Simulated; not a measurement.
A plane-wave DFT run (scalar-relativistic PAW potentials unless the input names others): input and command.

```yaml
crystal:
  lattice:
    - [3.2059891444, 0.0, 0.0]
    - [-1.6029945722, 2.7764680433, 0.0]
    - [0.0, 0.0, 5.317421309]
  atoms:
    - { symbol: B, position: [0.6666666667, 0.3333333333, 0.500390237] }
    - { symbol: B, position: [0.3333333333, 0.6666666667, 0.000390237] }
    - { symbol: P, position: [0.6666666667, 0.3333333333, 0.874609763] }
    - { symbol: P, position: [0.3333333333, 0.6666666667, 0.374609763] }
basis:
  ecutwfc: 420
  ecutrho_ratio: 1
kpoints:
  mp_grid: { grid: [12, 12, 6] }
hamiltonian:
  xc: pbe
scf:
  occupations: { method: gaussian, width: 0.02 }
  max_iter: 100
output:
  forces: true
  eigenvalues: true
  stress: true
```

```bash
dft run input.yaml --threads 1 --pin off --max-ram 2560MiB --backend cpu --events-out ev --progress --plain --runs-dir out
```

Abridged log:
```
Basis set: ecut = 420 eV, 953 PW (Γ), exchange–correlation on 32×32×60 points (8 copies of the dense FFT grid, shifted against one another)
Bands: 12, of which v1, the nominal top of the filled ones, is band 8 counted from 1 (7 counted from 0)
Symmetry: 12 space group operations
k-points: 76 of 864 (time reversal used)
SCF iter   1: F=—  HF=-1824.820646 eV  |F-HF|=—  |Δ(HF+E_count)|=         —  Δρ=1.58e-3  dr2=7.80e-4  ethr=1.77e-3  ⟨swp⟩=6.4  Hψ=6728  notcnv=0
SCF iter   2: F=—  HF=-1824.821081 eV  |F-HF|=—  |Δ(HF+E_count)|=   4.35e-4  Δρ=7.48e-4  dr2=1.69e-4  ethr=4.88e-6  ⟨swp⟩=2.1  Hψ=2288  notcnv=0
SCF iter   3: F=—  HF=-1824.821094 eV  |F-HF|=—  |Δ(HF+E_count)|=   1.35e-5  Δρ=2.99e-4  dr2=1.96e-5  ethr=1.06e-6  ⟨swp⟩=2.5  Hψ=1489  notcnv=0
SCF iter   4: F=—  HF=-1824.820916 eV  |F-HF|=—  |Δ(HF+E_count)|=   1.79e-4  Δρ=7.14e-5  dr2=1.79e-6  ethr=1.22e-7  ⟨swp⟩=2.8  Hψ=1571  notcnv=0
SCF iter   5: F=-1824.820916 eV  HF=-1824.820916 eV  |F-HF|=2.47e-8  |Δ(HF+E_count)|=   7.69e-7  Δρ=9.13e-6  dr2=4.78e-8  ethr=1.12e-8  ⟨swp⟩=2.0  Hψ=1498  notcnv=0
SCF iter   6: F=-1824.820916 eV  HF=-1824.820916 eV  |F-HF|=2.19e-10  |Δ(HF+E_count)|=   4.60e-9  Δρ=1.11e-6  dr2=5.53e-10  ethr=2.99e-10  ⟨swp⟩=3.7  Hψ=4437  notcnv=0
SCF 1 converged in 6 iterations: F = -1824.820916 eV  dr2 = 5.53e-10
SCF converged after 6 iterations
Free energy (F): -1824.820916 eV
Harris-Foulkes:  -1824.820916 eV  (|F-HF|=2.19e-10)
Internal energy: -1824.820916 eV  (E = F + TS)
E sigma→0 (E₀):  -1824.820916 eV
Fermi energy:    9.941635 eV
--- Forces (eV/Å), atoms counted from 1 ---
  atom   1  B      0.00000000     0.00000000    -0.00040043
  atom   2  B      0.00000000     0.00000000    -0.00040043
  atom   3  P      0.00000000     0.00000000     0.00041171
  atom   4  P      0.00000000     0.00000000     0.00041171
--- Stress (GPa, compression-positive) ---
       -1.100296       0.000000       0.000000
        0.000000      -1.100296       0.000000
        0.000000       0.000000      -1.188820
  P = ⅓ Tr σ = -1.1298 GPa (-11.298 kbar)
```

Problem. What is wrong with this input?

Solution. The fault is a density cutoff too low for products of the waves, which reach up to 4 times the waves' cutoff (basis.ecutrho_ratio: not typed → 1, the first being the value of the sound run). Setting it back cures it. The log, from which this was withheld above, says: «Warning: basis.ecutrho_ratio = 1 (ecutrho = 420 eV) is below the records' recommended 1680 eV» «settings of this run that can trade accuracy for cost: basis.ecutrho_ratio < 4. Do not mix this run's numbers with those of runs without the same settings; the input reference describes each key» The run converged all the same, with an energy at zero smearing 7.17 meV/atom above the reference's, pressure -1.13 GPa, largest force 0.000 eV/Å, gap on the mesh 1.10 eV, so convergence alone doesn't show that an input is right. A reference run on usual settings, whose relaxation ended at this geometry, converged, and the end of its own relaxation has pressure -0.99 GPa, largest force 0.004 eV/Å, gap on the mesh 1.10 eV (its cell was held, or driven to that pressure on purpose).

The run took 3.1 s on 1 thread of Intel(R) Xeon(R) Platinum 8488C (Sapphire Rapids) (shared host), peak memory 0.38 GiB.